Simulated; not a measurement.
Crystal: VO2.

```
V O
1.0
     2.51207   -1.53360    0.00000
     2.51207    1.53360    0.00000
    -1.55291    0.00000    4.80323
V O
1 2
Direct
  0.00000 0.00000 0.00000
  0.26167 0.26167 0.79892
  0.73833 0.73833 0.20108
```

The cell comes from a database or a generator and needn't be the stable form of this composition.

```yaml
Program: an electronic-structure code
Task: relaxation of cell and atoms
Functional: PBEsol
Dispersion: D4
Potentials_or_basis: built-in PAW
Cutoff: "420 eV (not typed: the program's choice for these potentials)"
k_mesh: 10 × 10 × 6
Occupations: fermi-dirac, width 0.05 eV
Spin: collinear spin, ferromagnetic start
Starting_moments: "[2.0, 0.0, 0.0] μB"
```

At the start: volume 12.34 Å³/atom.

Q: Where does the relaxation end?

A: It ends after 18 steps and the volume is 10.65 Å³/atom (-13.7 %); space group R-3m (No. 166, to 0.05 Å); moment 1.00 μB per cell.

Step by step:
| step | energy change (eV) | largest force (eV/Å) | volume (Å³) |
| --- | --- | --- | --- |
| 1 | 0.0000 | 0.8162 | 37.01 |
| 2 | -0.1811 | 0.5086 | 33.90 |
| 3 | -0.2457 | 0.2879 | 31.27 |
| 4 | -0.2547 | 0.1419 | 32.53 |
| 5 | -0.2564 | 0.1262 | 32.51 |
| 6 | -0.2569 | 0.0031 | 32.60 |
| 7 | -0.2568 | 0.0002 | 32.61 |
| 8 | -0.2568 | 0.0004 | 32.63 |
| 9 | -0.2464 | 0.0003 | 32.63 |
| 10 | -0.2499 | 0.0086 | 32.14 |
| 11 | -0.2501 | 0.0009 | 32.11 |
| 12 | -0.2502 | 0.0011 | 32.10 |
| 13 | -0.2478 | 0.0011 | 32.10 |
| 14 | -0.2486 | 0.0116 | 31.97 |
| 15 | -0.2486 | 0.0021 | 31.97 |
| 16 | -0.2479 | 0.0020 | 31.97 |
| 17 | -0.2480 | 0.0001 | 31.95 |
| 18 | -0.2479 | 0.0000 | 31.95 |

Final structure:
```
CELL_PARAMETERS angstrom
2.46026 -1.42057 -0.03054
2.46026 1.42057 -0.03054
-1.57927 0.00000 4.58988
ATOMIC_POSITIONS crystal
V 0.00000 0.00000 0.00000
O 0.26102 0.26102 0.78252
O 0.73898 0.73898 0.21748
```

Caveat: the plane-wave basis is chosen anew once the cell has moved, so the energies of steps on either side of that aren't comparable; the pressure holds a Pulay correction of +0.8 GPa for the finite cutoff; the PAW data sets come from PBE, with cores solved anew for the run's functional, which leaves a small shift of forces and pressure.

The PBEsol+D4 cell relaxation behind this (3 atoms in its input) took 3.5 min of wall time on 2 threads of Intel Xeon at 2.5 GHz (Skylake/Cascade Lake), with a peak memory of 0.5 GiB. Launch command: `dft run input.yaml --threads 2 --pin off --max-ram 5632MiB --backend cpu --events-out ev --progress --plain --runs-dir out`. The host was shared, so the time is rough. The program was a development build.
